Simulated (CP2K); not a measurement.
A run of CP2K 2026.2 is set up as follows.

File tis2_bands.inp:

```
&GLOBAL
  PROJECT tis2_bands
  RUN_TYPE ENERGY_FORCE
  PRINT_LEVEL LOW
&END GLOBAL
&FORCE_EVAL
  METHOD QS
  STRESS_TENSOR ANALYTICAL
  &DFT
    BASIS_SET_FILE_NAME BASIS_MOLOPT_UZH
    POTENTIAL_FILE_NAME POTENTIAL_UZH
    &MGRID
      CUTOFF 450
      REL_CUTOFF 60
      NGRIDS 4
    &END MGRID
    &QS
      METHOD GPW
      EPS_DEFAULT 1.0E-9
    &END QS
    &KPOINTS
      SCHEME MONKHORST-PACK 9 9 5
      GAMMA_CENTERED T
      SYMMETRY T
      SYMMETRY_BACKEND SPGLIB
    &END KPOINTS
    &SCF
      SCF_GUESS ATOMIC
      EPS_SCF 1.0E-6
      MAX_SCF 100
      ADDED_MOS 15
      CHOLESKY OFF
      EPS_EIGVAL 1.0E-7
      &DIAGONALIZATION ON
        ALGORITHM STANDARD
      &END DIAGONALIZATION
      &MIXING ON
        METHOD BROYDEN_MIXING
        ALPHA 0.4
        BETA 1.5
        NBUFFER 8
      &END MIXING
      &SMEAR ON
        METHOD FERMI_DIRAC
        ELECTRONIC_TEMPERATURE [K] 580.226
      &END SMEAR
    &END SCF
    &XC
      &XC_FUNCTIONAL
        &GGA_X_PBE_SOL
        &END GGA_X_PBE_SOL
        &GGA_C_PBE_SOL
        &END GGA_C_PBE_SOL
      &END XC_FUNCTIONAL
    &END XC
    &PRINT
      &KPOINTS ON
      &END KPOINTS
      &MULLIKEN ON
      &END MULLIKEN
      &MO ON
        ENERGIES T
        OCCUPATION_NUMBERS T
        &EACH
          QS_SCF 0
        &END EACH
        ADD_LAST NUMERIC
      &END MO
      &BAND_STRUCTURE
        FILE_NAME bands.bs
        ADDED_MOS 4
        &KPOINT_SET
          UNITS B_VECTOR
          NPOINTS 8
          SPECIAL_POINT GAMMA 0.00000000 0.00000000 0.00000000
          SPECIAL_POINT M 0.50000000 0.00000000 0.00000000
          SPECIAL_POINT K 0.33333333 0.33333333 0.00000000
          SPECIAL_POINT GAMMA 0.00000000 0.00000000 0.00000000
          SPECIAL_POINT A 0.00000000 0.00000000 0.50000000
          SPECIAL_POINT L 0.50000000 0.00000000 0.50000000
          SPECIAL_POINT H 0.33333333 0.33333333 0.50000000
          SPECIAL_POINT A 0.00000000 0.00000000 0.50000000
        &END KPOINT_SET
        &KPOINT_SET
          UNITS B_VECTOR
          NPOINTS 8
          SPECIAL_POINT L 0.50000000 0.00000000 0.50000000
          SPECIAL_POINT M 0.50000000 0.00000000 0.00000000
        &END KPOINT_SET
        &KPOINT_SET
          UNITS B_VECTOR
          NPOINTS 8
          SPECIAL_POINT K 0.33333333 0.33333333 0.00000000
          SPECIAL_POINT H 0.33333333 0.33333333 0.50000000
        &END KPOINT_SET
      &END BAND_STRUCTURE
    &END PRINT
  &END DFT
  &SUBSYS
    &CELL
      A 3.4120000000 0.0000000000 0.0000000000
      B -1.7060000000 2.9548786777 0.0000000000
      C 0.0000000000 0.0000000000 5.6950000000
      PERIODIC XYZ
    &END CELL
    &COORD
      Ti  0.0000000000 0.0000000000 0.0000000000
      S   1.7060000002 0.9849595591 4.2712500000
      S   -0.0000000002 1.9699191186 1.4237500000
    &END COORD
    &KIND Ti
      BASIS_SET TZVP-MOLOPT-PBE-GTH-q12
      POTENTIAL GTH-PBE-q12
    &END KIND
    &KIND S
      BASIS_SET TZVP-MOLOPT-PBE-GTH-q6
      POTENTIAL GTH-PBE-q6
    &END KIND
    &PRINT
      &ATOMIC_COORDINATES ON
      &END ATOMIC_COORDINATES
      &CELL ON
      &END CELL
      &SYMMETRY ON
      &END SYMMETRY
    &END PRINT
  &END SUBSYS
  &PRINT
    &FORCES ON
    &END FORCES
    &STRESS_TENSOR ON
    &END STRESS_TENSOR
  &END PRINT
&END FORCE_EVAL
```

Potentials or basis: POTENTIAL_UZH Ti GTH-PBE-q12, S GTH-PBE-q6; TZVP-MOLOPT-PBE-GTH basis.

Launch:

```sh
$ OMP_NUM_THREADS=1 cp2k.psmp -i tis2_bands.inp -o tis2_bands.out
```

(1) Predict the band gap on the k mesh.

(2) What does it give for the Mulliken charges?

(3) Estimate the largest force.

(4) What does it give for the pressure?

Answers

(1) none (metal or under the smearing width).

(2) Ti +0.05; S -0.03 e.

(3) 0.169 eV/Å.

(4) -2.9 GPa.

Caveat: the potentials were made for another functional, which shifts forces and pressure; the basis of atomic orbitals isn't converged, which shifts pressures, moduli and gaps.

The PBEsol band structure behind this (3 atoms in its input) took 32 s of wall time on one thread of Arm Neoverse V2. The host was shared with other jobs, which can slow a run.
